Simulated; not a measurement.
## Ionic part of the dielectric constant of GaAs, mode by mode

Theory: DFT PBEsol, scalar-relativistic, plane waves, PAW. Plane waves to 420 eV; Γ-centred k mesh 12×12×6; fixed occupations. No spin polarisation. Phonons by linear response, acoustic sum rule imposed.

The structure is hexagonal, space group P6_3mc (No. 186). The conventional cell has a = 3.988 Å, b = 3.988 Å, c = 6.575 Å, α = 90.00°, β = 90.00°, γ = 120.00°. Ga (site symmetry 3m) is surrounded by 4 As at 2.45 to 2.46 Å. As (site symmetry 3m) is surrounded by 4 Ga at 2.45 to 2.46 Å.

The run warned that the force constants aren't converged on this k mesh, so the frequencies and all that is formed from them are rough.

The primitive cell has V = 90.57 Å³ and ε∞,xx = 13.263. Each polar mode adds Δε = (4.92064×10⁷/V)·S/ν² along x, with S its oscillator strength in e²/amu, ν in cm⁻¹ and V in Å³.

Question: From these modes, find each Δε and ε0,xx.
```
ν (cm⁻¹) S_xx (e²/amu)
   263.3         0.2164
```

Answer:
```
ν (cm⁻¹)    Δε
   263.3  1.70
```

The sum is 1.697, so ε0,xx = 14.96; the run's tensor has 14.96.

Question: Where do the longitudinal modes lie for a wave vector along x?

Answer: At 280 cm⁻¹. The Lyddane–Sachs–Teller product Π(ν_LO/ν_TO)² = 1.13 matches ε0/ε∞ = 1.13.

This wurtzite form isn't the usual stable structure of the compound.

Cost: 1 run of about 7.3 core-minutes, on AMD EPYC 9R45 (Zen 5) (shared hosts).